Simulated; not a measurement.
K2S under changes of volume

One of the cells (33.959 Å³/atom); the others are scaled copies at fixed shape and fractional positions:

```
K S
1.0
     0.00000    3.70694    3.70694
     3.70694    0.00000    3.70694
     3.70694    3.70694    0.00000
K S
2 1
Direct
  0.25000 0.25000 0.25000
  0.75000 0.75000 0.75000
  0.00000 0.00000 0.00000
```

The cell is a database's computed one.

```yaml
Program: an electronic-structure code
Functional: PBEsol
Potentials_or_basis: built-in PAW
Cutoff: "420 eV (not typed: the program's choice for these potentials)"
k_mesh: 6 × 6 × 6
Occupations: fermi-dirac, width 0.05 eV
Spin: no spin polarisation
```

```csv
volume (Å³/atom),energy over the lowest point (meV/atom),pressure (GPa),gap on the mesh (eV)
31.921,1.77,0.7,2.42
32.601,0.00,0.2,2.37
33.280,?,?,?
33.959,1.79,-0.6,2.27
34.638,4.99,-0.9,2.23
35.317,9.50,-1.2,2.18
35.997,15.20,-1.5,2.14
```

Q: What does the run at 33.280 Å³/atom give?

A: Energy over the lowest point 0.07 meV/atom; pressure -0.2 GPa; gap on the mesh 2.32 eV.

Worked out: A Birch-Murnaghan fit of order 3 (a polynomial in V^(-2/3)) to the other rows has its minimum at 32.91 Å³/atom with B0 = V·E''(V) = 20 GPa and B' = 4.4. It gives 0.07 meV/atom at 33.280 Å³/atom, against the run's 0.07, and -dE/dV = -0.2 GPa, against -0.2. A straight line through the other rows of the gap, of slope -2.34 eV per unit of ln V, gives 2.32 eV, against the run's 2.32.

Energies are extrapolated to zero smearing.

Caveats: the PAW data sets come from PBE, with cores solved anew for the run's functional, which leaves a small shift of forces and pressure.

A mesh can miss the band edges.

Cost: 7 timed runs behind this (PBEsol single point; inputs of 3 atoms) took 1.7 to 2.2 s of wall time each (median 1.9 s), on one thread of Intel Xeon at 2.3 GHz. Launch command: `dft run input.yaml --threads 1 --pin off --max-ram 3584MiB --backend cpu --events-out ev --progress --plain --runs-dir out`. The hosts were shared with other jobs. The program was a development build.
